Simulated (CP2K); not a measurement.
# MnAu (Pm-3m) in CP2K: notebook

Runs on MnAu. Level: LDA. Tasks: single point, equation of state.

All numbers are computed with CP2K 2026.2; they aren't measurements. Logs are shortened: lines on timing, memory, paths and dates and some standing lists are left out, and cuts for length are marked.

## 1. The structure

The structure is cubic, space group Pm-3m (No. 221). Conventional cell: a = 3.208 Å, b = 3.208 Å, c = 3.208 Å, α = 90.00°, β = 90.00°, γ = 90.00°. Au (site symmetry m-3m) is surrounded by 8 Mn at 2.78 Å. Mn (site symmetry m-3m) has 8 Au at 2.78 Å as nearest neighbours.

The cell comes from a database or a generator and needn't be the stable form of this composition.

## 2. Single point, LDA, collinear spin, ferromagnetic start, 16.50 Å³/atom

mnau_eos.inp reads:

```
&GLOBAL
  PROJECT mnau_eos
  RUN_TYPE ENERGY_FORCE
  PRINT_LEVEL LOW
&END GLOBAL
&FORCE_EVAL
  METHOD QS
  STRESS_TENSOR ANALYTICAL
  &DFT
    BASIS_SET_FILE_NAME BASIS_MOLOPT_UCL
    POTENTIAL_FILE_NAME GTH_POTENTIALS
    UKS T
    MULTIPLICITY 5
    &MGRID
      CUTOFF 500
      REL_CUTOFF 60
      NGRIDS 4
    &END MGRID
    &QS
      METHOD GPW
      EPS_DEFAULT 1.0E-9
    &END QS
    &KPOINTS
      SCHEME MONKHORST-PACK 8 8 8
      GAMMA_CENTERED T
      SYMMETRY T
      SYMMETRY_BACKEND SPGLIB
    &END KPOINTS
    &SCF
      SCF_GUESS ATOMIC
      EPS_SCF 1.0E-6
      MAX_SCF 150
      ADDED_MOS 16 20
      CHOLESKY OFF
      EPS_EIGVAL 1.0E-7
      &DIAGONALIZATION ON
        ALGORITHM STANDARD
      &END DIAGONALIZATION
      &MIXING ON
        METHOD PULAY_MIXING
        ALPHA 0.4
        BETA 1.5
        NBUFFER 6
      &END MIXING
      &SMEAR ON
        METHOD FERMI_DIRAC
        ELECTRONIC_TEMPERATURE [K] 300.557
      &END SMEAR
    &END SCF
    &XC
      &XC_FUNCTIONAL
        &LDA_X
        &END LDA_X
        &LDA_C_PW
        &END LDA_C_PW
      &END XC_FUNCTIONAL
    &END XC
    &PRINT
      &KPOINTS ON
      &END KPOINTS
      &MULLIKEN ON
      &END MULLIKEN
      &MO ON
        ENERGIES T
        OCCUPATION_NUMBERS T
        &EACH
          QS_SCF 0
        &END EACH
        ADD_LAST NUMERIC
      &END MO
    &END PRINT
  &END DFT
  &SUBSYS
    &CELL
      A 3.2077580700 0.0000000000 0.0000000000
      B 0.0000000000 3.2077580700 0.0000000000
      C 0.0000000000 0.0000000000 3.2077580700
      PERIODIC XYZ
    &END CELL
    &COORD
      Au  0.0000000000 0.0000000000 0.0000000000
      Mn  1.6038790350 1.6038790350 1.6038790350
    &END COORD
    &KIND Au
      BASIS_SET TZVP-MOLOPT-SR-GTH-q11
      POTENTIAL GTH-PADE-q11
    &END KIND
    &KIND Mn
      BASIS_SET TZVP-MOLOPT-SR-GTH-q15
      POTENTIAL GTH-PADE-q15
      MAGNETIZATION 4.0
    &END KIND
    &PRINT
      &ATOMIC_COORDINATES ON
      &END ATOMIC_COORDINATES
      &CELL ON
      &END CELL
    &END PRINT
  &END SUBSYS
  &PRINT
    &FORCES ON
    &END FORCES
    &STRESS_TENSOR ON
    &END STRESS_TENSOR
  &END PRINT
&END FORCE_EVAL
```

Potentials or basis: GTH_POTENTIALS Au GTH-PADE-q11, Mn GTH-PADE-q15; TZVP-MOLOPT-SR-GTH basis.

Launch:

```bash
$ OMP_NUM_THREADS=1 cp2k.psmp -i mnau_eos.inp -o mnau_eos.out
```

mnau_eos.out:

```text

 CP2K| version string:                                       CP2K version 2026.2
 CP2K| Input file name                                              mnau_eos.inp

 GLOBAL| Force Environment number                                              1
 GLOBAL| Basis set file name                                    BASIS_MOLOPT_UCL
 GLOBAL| Potential file name                                      GTH_POTENTIALS
 GLOBAL| MM Potential file name                                     MM_POTENTIAL
 GLOBAL| Coordinate file name                                      __STD_INPUT__
 GLOBAL| Method name                                                        CP2K
 GLOBAL| Project name                                                   mnau_eos
 GLOBAL| Run type                                                   ENERGY_FORCE
 GLOBAL| FFT library                                                       FFTW3
[... 6 lines left out ...]
 GLOBAL| Total number of message passing processes                             1
 GLOBAL| Number of threads for this process                                    1
 GLOBAL| CPU model name                                            AMD EPYC 7571

 CELL| Volume [angstrom^3]:                                            33.006906
 CELL| Vector a [angstrom]:       3.208     0.000     0.000   |a| =     3.207758
 CELL| Vector b [angstrom]:       0.000     3.208     0.000   |b| =     3.207758
 CELL| Vector c [angstrom]:       0.000     0.000     3.208   |c| =     3.207758
 CELL| Angle (b,c), alpha [degree]:                                    90.000000
 CELL| Angle (a,c), beta  [degree]:                                    90.000000
 CELL| Angle (a,b), gamma [degree]:                                    90.000000
 CELL| Numerically orthorhombic:                                             YES
 CELL| Periodicity                                                           XYZ

 CELL_REF| Volume [angstrom^3]:                                        33.006906
 CELL_REF| Vector a [angstrom     3.208     0.000     0.000   |a| =     3.207758
 CELL_REF| Vector b [angstrom     0.000     3.208     0.000   |b| =     3.207758
 CELL_REF| Vector c [angstrom     0.000     0.000     3.208   |c| =     3.207758
 CELL_REF| Angle (b,c), alpha [degree]:                                90.000000
 CELL_REF| Angle (a,c), beta  [degree]:                                90.000000
 CELL_REF| Angle (a,b), gamma [degree]:                                90.000000
 CELL_REF| Numerically orthorhombic:                                         YES
 CELL_REF| Periodicity                                                       XYZ

[... 8 lines left out ...]
 TOTAL NUMBERS AND MAXIMUM NUMBERS

  Total number of            - Atomic kinds:                                   2
                             - Atoms:                                          2
                             - Shell sets:                                     2
                             - Shells:                                        21
                             - Primitive Cartesian functions:                 11
                             - Cartesian basis functions:                     81
                             - Spherical basis functions:                     69

  Maximum angular momentum of- Orbital basis functions:                        3
                             - Local part of the GTH pseudopotential:          2
                             - Non-local part of the GTH pseudopotential:      4

 MODULE QUICKSTEP: ATOMIC COORDINATES IN ANGSTROM

   Atom Kind Element         X             Y             Z       Z(eff)     Mass
      1    1 Au   79      0.000000      0.000000      0.000000  11.0000 196.9666
      2    2 Mn   25      1.603879      1.603879      1.603879  15.0000  54.9380

 SCF PARAMETERS         Density guess:                                    ATOMIC
                        --------------------------------------------------------
                        max_scf:                                             150
[... 29 lines left out ...]
    10 Pulay/Diag. 0.40E+00   13.4     0.00012534      -137.3653882647 -2.89E-03
    11 Pulay/Diag. 0.40E+00   11.0     0.00002833      -137.3616736179  3.71E-03
    12 Pulay/Diag. 0.40E+00   10.7     0.00001146      -137.3615247737  1.49E-04
    13 Pulay/Diag. 0.40E+00    9.8     0.00001252      -137.3610303591  4.94E-04
    14 Pulay/Diag. 0.40E+00   10.0     0.00002516      -137.3600426135  9.88E-04
    15 Pulay/Diag. 0.40E+00   10.1     0.00003960      -137.3588036857  1.24E-03
    16 Pulay/Diag. 0.40E+00   10.2     0.00000231      -137.3573692971  1.43E-03
    17 Pulay/Diag. 0.40E+00    9.9     0.00000024      -137.3573199480  4.93E-05

  *** SCF run converged in    17 steps ***

  Electronic density on regular grids:        -25.9999999975        0.0000000025
  Core density on regular grids:               25.9999999778       -0.0000000222
  Total charge density on r-space grids:       -0.0000000198
  Total charge density g-space grids:          -0.0000000198

  Overlap energy of the core charge distribution:               0.00000000003196
  Self energy of the core charge distribution:               -231.74738837555452
  Core Hamiltonian energy:                                     66.41072312396787
  Hartree energy:                                              44.62803204379484
  Exchange-correlation energy:                                -16.64857822127752
  Electronic entropic energy:                                  -0.00010851977060
  Fermi energy:                                                 0.37735642695503

  Total energy:                                              -137.35731994801108
  Total energy (extrapolated to T->0):                       -137.35726568812578

 MO| ALPHA EIGENVALUES AND OCCUPATION NUMBERS FOR K POINT 1
 MO|
 MO|  Index      Eigenvalue [a.u.]        Eigenvalue [eV]             Occupation
 MO|      1              -2.613841             -71.126229               1.000000
 MO|      2              -1.446996             -39.374765               1.000000
 MO|      3              -1.446996             -39.374764               1.000000
 MO|      4              -1.446861             -39.371083               1.000000
 MO|      5               0.155220               4.223742               1.000000
 MO|      6               0.166454               4.529447               1.000000
[... 508 lines left out ...]
 MO|     30               1.601986              43.592254               0.000000
 MO|     31               1.648036              44.845351               0.000000
 MO| Sum:                                                              10.999999
 MO| E(Fermi):            0.377356 a.u.         10.268391 eV

 [... the levels of further k-points ...]

  Integrated spin density:                                          4.1498166790
  Integrated absolute spin density:                                 4.2627940264

 !-----------------------------------------------------------------------------!
                     Mulliken Population Analysis

 #  Atom  Element  Kind  Atomic population (alpha,beta) Net charge  Spin moment
       1     Au       1         5.635594     5.726353    -0.361947    -0.090760
       2     Mn       2         9.439315     5.198738     0.361947     4.240577
 # Total charge and spin       15.074908    10.925092    -0.000000     4.149817

 !-----------------------------------------------------------------------------!

 ENERGY| Total FORCE_EVAL ( QS ) energy [hartree]           -137.357335012016563

 FORCES| Atomic forces [hartree/bohr]
 FORCES|   Atom     x               y               z               |f|
 FORCES|      1 -1.43915630E-10 -1.43752644E-10 -1.44391171E-10   2.49450078E-10
 FORCES|      2 -4.42925989E-11 -4.44548563E-11 -4.38206625E-11   7.65396566E-11
 FORCES| Sum    -1.88208228E-10 -1.88207500E-10 -1.88211833E-10
 FORCES| Total atomic force                                       3.25987875E-10

 STRESS| Analytical stress tensor [bar]
 STRESS|                        x                   y                   z
 STRESS|      x       -8.82273543389E+04   1.18076099033E-04   1.21722841290E-04
 STRESS|      y        1.18076099033E-04  -8.82273809444E+04   1.14611295152E-04
 STRESS|      z        1.21722841290E-04   1.14611295152E-04  -8.82281732740E+04
 STRESS| 1/3 Trace                                            -8.82276361858E+04
 STRESS| Determinant                                          -6.86774135658E+14

 STRESS| Eigenvectors and eigenvalues of the analytical stress tensor [bar]
 STRESS|                        1                   2                   3
 STRESS| Eigenvalues  -8.82281732741E+04  -8.82273809450E+04  -8.82273543383E+04
 STRESS|      x          -0.000148614644     -0.004437909990      0.999990141386
 STRESS|      y          -0.000144628879      0.999990142065      0.004437888499
 STRESS|      z           0.999999978498      0.000143967918      0.000149255029
```

It took 3.7 min on 1 thread of AMD EPYC, shared host; peak memory 0.42 GiB.

What came out:

```
Free energy      : -3737.6832 eV
Pressure         : -8.8 GPa
Net moment       : 4.15 μB per cell
Absolute moment  : 4.26 μB per cell
Site moments     : Au -0.09; Mn +4.24 μB
Mulliken charges : Au -0.36; Mn +0.36 e
```

Caveat: Mulliken charges move with the basis; with these potentials and basis sets, volumes of gold and of layered tellurides can stand 1.5 % and more from those of plane-wave programs; the basis of atomic orbitals isn't converged, which shifts pressures, moduli and gaps.

[end of part 1 of 2]
